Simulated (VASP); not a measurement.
Crystal: LaAgSb2.

```
La Ag Sb
1.0
     4.40346    0.00000    0.00000
     0.00000    4.40346    0.00000
     0.00000    0.00000   11.06682
La Ag Sb
2 2 4
Direct
  0.00000 0.50000 0.26299
  0.50000 0.00000 0.73701
  0.00000 0.00000 0.00000
  0.50000 0.50000 0.00000
  0.00000 0.50000 0.83331
  0.50000 0.00000 0.16669
  0.00000 0.00000 0.50000
  0.50000 0.50000 0.50000
```

The cell is a database's computed one.

```yaml
Program: VASP 6.6.1
Task: relaxation of cell and atoms
Functional: PBEsol
Potentials_or_basis: VASP PAW PBE potentials, release 64 (La, Ag, Sb)
Cutoff: 600 eV
k_mesh: 8 × 8 × 4
Occupations: methfessel-paxton, width 0.1 eV
Spin: no spin polarisation
```

At the start: pressure -2.9 GPa; volume 26.82 Å³/atom.

**Question.** Where does the relaxation end?

**Answer.** Over 9 steps the energy falls by 14.3 meV/atom and the volume is 25.54 Å³/atom (-4.8 %); space group P4/nmm (No. 129, to 0.05 Å).

The path:
| step | energy change (eV) | largest force (eV/Å) | pressure (GPa) | volume (Å³) |
| --- | --- | --- | --- | --- |
| 1 | 0.0000 | 0.1946 | -2.92 | 214.59 |
| 2 | -0.0536 | 0.2928 | 2.26 | 199.76 |
| 3 | -0.0900 | 0.1795 | 0.08 | 205.31 |
| 4 | -0.1006 | 0.1548 | 0.06 | 205.01 |
| 5 | -0.1126 | 0.0853 | 0.05 | 204.17 |
| 6 | -0.1140 | 0.0148 | -0.06 | 204.48 |
| 7 | -0.1140 | 0.0084 | -0.08 | 204.51 |
| 8 | -0.1139 | 0.0077 | 0.11 | 204.00 |
| 9 | -0.1141 | 0.0024 | 0.01 | 204.30 |

Final structure:
```
La Ag Sb
1.0
     4.37138    0.00000    0.00000
     0.00000    4.37138    0.00000
     0.00000    0.00000   10.69141
La Ag Sb
2 2 4
Cartesian
  0.0000 2.1857 2.7664
  2.1857 0.0000 7.9250
  0.0000 0.0000 0.0000
  2.1857 2.1857 0.0000
  0.0000 2.1857 8.8730
  2.1857 0.0000 1.8184
  0.0000 0.0000 5.3457
  2.1857 2.1857 5.3457
```

Caveat: the PAW data sets were made with another functional, which shifts forces and pressure a little.

Timing: the PBEsol cell relaxation behind this (8 atoms in its input) needed 17 min on 2 MPI ranks of AMD EPYC 9R45 (Zen 5). Launch command: `mpirun -np 2 vasp_std > vasp.out`. The host was shared with other jobs.
